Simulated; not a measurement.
# SnSe2 under changes of volume

One of the cells (25.726 Å³/atom); the others are scaled copies at fixed shape and fractional positions:

```
Sn Se
1.0
     3.81100    0.00000    0.00000
    -1.90550    3.30042    0.00000
     0.00000    0.00000    6.13600
Sn Se
1 2
Cartesian
  0.0000 0.0000 0.0000
  1.9055 1.1001 4.6081
  0.0000 2.2003 1.5279
```

- Program: an electronic-structure code
- Functional: r2SCAN
- Potentials or basis: all-electron LAPW, scalar-relativistic
- Cutoff: 239 eV (chosen from the basis error)
- Basis error allowed: 0.002 eV/atom
- k mesh: 8 × 8 × 5
- Occupations: fermi-dirac, width 0.05 eV
- Spin: no spin polarisation

```tsv
volume (Å³/atom)	energy over the lowest point (meV/atom)	pressure (GPa)	gap on the mesh (eV)	largest force (eV/Å)
24.182	74.13	9.4	1.20	1.199
24.697	47.41	7.3	1.16	0.953
25.212	27.28	5.3	1.13	0.726
25.726	?	?	?	?
26.241	4.16	2.0	1.07	0.324
26.755	0.00	0.6	1.03	0.146
27.270	0.09	-0.6	1.00	0.019
```

Task: What does the run at 25.726 Å³/atom give?

Result: Energy over the lowest point 13.07 meV/atom; pressure 3.6 GPa; gap on the mesh 1.10 eV; largest force 0.517 eV/Å.

Worked out: A Birch-Murnaghan fit of order 3 (a polynomial in V^(-2/3)) to the other rows has its minimum at 27.00 Å³/atom with B0 = V·E''(V) = 66 GPa and B' = 4.6 at fixed shape and positions, which overstates the stiffness. It gives 13.09 meV/atom at 25.726 Å³/atom, against the run's 13.07, and -dE/dV = 3.6 GPa, against 3.6. A straight line through the other rows of the gap, of slope -1.64 eV per unit of ln V, gives 1.10 eV, against the run's 1.10.

Energies are extrapolated to zero smearing.

Caveats: spin-orbit coupling is left out, which moves the levels of the heavy elements; an odd mesh through Γ misses points on the zone boundary, where band edges often lie; forces of over 1 eV/Å show positions far from the minimum, so gaps and moduli don't describe the material at rest (some runs).

Timing: 7 timed runs behind this (r2SCAN single point; inputs of 3 atoms) needed 15 s of wall time each, on 2 threads of Arm Neoverse V1. Launch command: `dft run input.yaml --threads 2 --pin off --max-ram 8192MiB --backend cpu --events-out ev --progress --plain --runs-dir out`. The hosts were shared, and the program was a development build.
